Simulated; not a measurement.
Field gradients of ZrSe3 from run to run

Cell of run 1: a COD entry.

```cif
data_ZrSe3
_symmetry_space_group_name_H-M 'P2_1/m'
_symmetry_Int_Tables_number 11
_cell_length_a 5.4100
_cell_length_b 3.7700
_cell_length_c 9.4500
_cell_angle_alpha 90.000
_cell_angle_beta 97.500
_cell_angle_gamma 90.000
loop_
_atom_site_label
_atom_site_type_symbol
_atom_site_symmetry_multiplicity
_atom_site_Wyckoff_symbol
_atom_site_fract_x
_atom_site_fract_y
_atom_site_fract_z
Zr Zr 2 e 0.7150 0.2500 0.3430
Se3 Se 2 e 0.8880 0.7500 0.1690
Se5 Se 2 e 0.4550 0.7500 0.1750
Se7 Se 2 e 0.7640 0.7500 0.5530
```

One atom of each set is listed.

Relaxed positions (PBE, cell held):

Zr (0.7143, 0.2500, 0.3423)
Se3 (0.8894, 0.7500, 0.1666)
Se5 (0.4515, 0.7500, 0.1737)
Se7 (0.7631, 0.7500, 0.5551)

All runs are DFT with the program (plane waves and PAW, scalar-relativistic unless spin–orbit coupling is named, Γ-centred meshes, Fermi–Dirac smearing where given) in this cell.

Run 1: PBE, atoms as given; 420 eV, 8×12×5 k-points, smearing 0.02 eV.
Run 2: PBE, atoms relaxed; 420 eV, 8×12×5 k-points, smearing 0.02 eV.
Run 3: r2SCAN, at the relaxed atoms; 500 eV, 8×12×5 k-points, smearing 0.02 eV.

(1) What does each run give, and what moves the gradients most?

## Answers

(1) 

```json
{"run": "1", "Zr V_zz (η)": "-0.54 (0.96)", "Se3 V_zz (η)": "47.9 (0.07)", "Se5 V_zz (η)": "47.5 (0.07)", "Se7 V_zz (η)": "4.16 (0.94)"}
{"run": "2", "Zr V_zz (η)": "-0.30 (0.84)", "Se3 V_zz (η)": "48.5 (0.05)", "Se5 V_zz (η)": "47.9 (0.05)", "Se7 V_zz (η)": "-4.17 (0.91)"}
{"run": "3", "Zr V_zz (η)": "-0.55 (0.56)", "Se3 V_zz (η)": "51.0 (0.06)", "Se5 V_zz (η)": "50.3 (0.07)", "Se7 V_zz (η)": "-4.16 (0.78)"}
```

V_zz in 10²¹ V/m². Against run 1, the gradient tensors on these sites move by at most 0.70 in run 2 (Se3), 3.04 in run 3 (Se3). Taken one at a time, the functional (r2SCAN with its higher cutoff) moves the tensors on these sites by up to 2.44 (largest principal value of the change, on Se3), the positions of the atoms (as given or relaxed) by 0.70 (Se3). On some sites the largest principal value moves to another axis from run to run, and the sign of V_zz can flip with it. On Se7 η is near 1, so the change of sign is little more than a relabelling of axes.

Without spin–orbit coupling (the program notes it for Zr) the gradients can shift by some per cent, and by up to a factor of two, as the program warns. In runs 1, 2, 3 the gap is small for the k-mesh or the smearing, and small gradients can still move by 0.1 × 10²¹ V/m² or more. In runs 1, 3 the atoms aren't at the calculated equilibrium (largest force 0.36, 0.36 eV/Å).

Timing: 3 timed runs behind this (inputs of 8 atoms) took 2.7 to 7.1 min of wall time each, on one thread of Arm Neoverse V2. Launch command: `dft run input.yaml --threads 1 --pin off --max-ram 3072MiB --backend cpu --events-out ev --progress --plain --runs-dir out`. The hosts were shared, and the program was a development build.
